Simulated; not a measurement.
**Which functional gives which lattice for LaSi$_{3}$Ir?**

Starting cell:

```cif
data_structure
_symmetry_space_group_name_H-M 'I4mm'
_symmetry_Int_Tables_number 107
_cell_length_a 4.2731
_cell_length_b 4.2731
_cell_length_c 9.8527
_cell_angle_alpha 90.000
_cell_angle_beta 90.000
_cell_angle_gamma 90.000
_cell_volume 179.90
loop_
_atom_site_label
_atom_site_type_symbol
_atom_site_symmetry_multiplicity
_atom_site_Wyckoff_symbol
_atom_site_fract_x
_atom_site_fract_y
_atom_site_fract_z
_atom_site_occupancy
La1 La 2 a 0.50000 0.50000 0.49894 1
Si1 Si 4 b 0.00000 0.50000 0.26276 1
Si2 Si 2 a 0.00000 0.00000 0.41152 1
Ir1 Ir 2 a 0.50000 0.50000 0.15351 1
```

Plane waves and PAW, scalar-relativistic (no spin–orbit coupling), 8×8×8 k-mesh. No spin polarisation. In the setting of the table the starting cell (space group I4mm) has 5.779 × 5.779 × 5.779 Å, angles 136.6 / 136.6 / 63.0°. Each functional was followed to zero pressure with shape and atoms relaxed, then fitted over four more volumes within ±4 % of it.

Q: What cell, stiffness and gap does each give?

A: 
```tsv
functional	V0 (Å³/atom)	cell	B0 (GPa)	B′ from the pressures	gap on the mesh	cutoff (eV)
r2SCAN	18.15	5.793 × 5.793 × 5.793 Å, angles 136.6 / 136.6 / 63.1°	127	4.4	zero (metallic on this mesh)	500
PBE + D3(BJ)-ATM	17.76	5.759 × 5.759 × 5.759 Å, angles 136.7 / 136.7 / 63.0°	132	4.4	zero (metallic on this mesh)	420
r2SCAN + D4	17.96	5.775 × 5.775 × 5.775 Å, angles 136.6 / 136.6 / 63.1°	131	4.5	zero (metallic on this mesh)	500
```

The volumes span 2.2 %, from PBE + D3(BJ)-ATM to r2SCAN, and the stiffness falls as the cell grows. Pairwise dispersion terms leave out the screening by a metal's electrons, and so tend to pull metals in too far. Adding D4 to r2SCAN pulls the cell in by 1.1 %.

Points behind the fit for r2SCAN:

```tsv
V (Å³/atom)	E − Emin (meV/atom)	P (GPa)
17.402	13.14	5.88
17.765	3.34	2.85
18.127	0.00	0.15
18.490	2.44	-2.28
18.852	10.10	-4.47
```

Timing: 18 of the runs behind this (inputs of 5 atoms) took 5.3 to 26 s of wall time each (median 21 s), on 8 threads of Arm Neoverse V1. Launch command: `dft run input.yaml --threads 8 --pin off --max-ram 12288MiB --backend cpu --events-out ev --progress --plain --runs-dir out`. The hosts were shared, so the times are rough. The program was a development build.
